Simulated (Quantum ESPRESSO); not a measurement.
The system is Te2Au.

```
Au Te
1.0
     3.59735   -2.20730    0.00000
     3.59735    2.20730    0.00000
    -0.00336    0.00000    5.07030
Au Te
1 2
Cartesian
  0.0000 0.0000 0.0000
  2.2326 0.0000 3.6084
  4.9587 0.0000 1.4619
```

Base run:

- Program: Quantum ESPRESSO 7.5
- Functional: PBEsol
- Potentials or basis: GBRV 1.5 PBEsol
- Cutoff: 612 eV
- Density cutoff: 4898 eV
- k mesh: 7 × 7 × 5
- Occupations: fermi-dirac, width 0.05 eV
- Spin: no spin polarisation

Its results: band gap on the k mesh none (metal or under the smearing width); pressure -2.1 GPa; largest force 0.254 eV/Å.

Problem. The run is repeated on the same cell with these changes: functional from PBEsol to LDA; potentials or basis from GBRV 1.5 PBEsol to GBRV 1.5 LDA. What comes out?

Solution. Band gap on the k mesh none (metal or under the smearing width); pressure -3.7 GPa; largest force 0.168 eV/Å.

Caveats: spin-orbit coupling is left out, which moves the levels of the heavy elements (some runs).

Wall time of the runs with 3 atoms in the input: PBEsol single point, 88 s; LDA band structure, 2.5 min. They ran on 2 MPI ranks of Arm Neoverse N1. This isn't a like-for-like benchmark. The hosts were shared, so the times are rough.
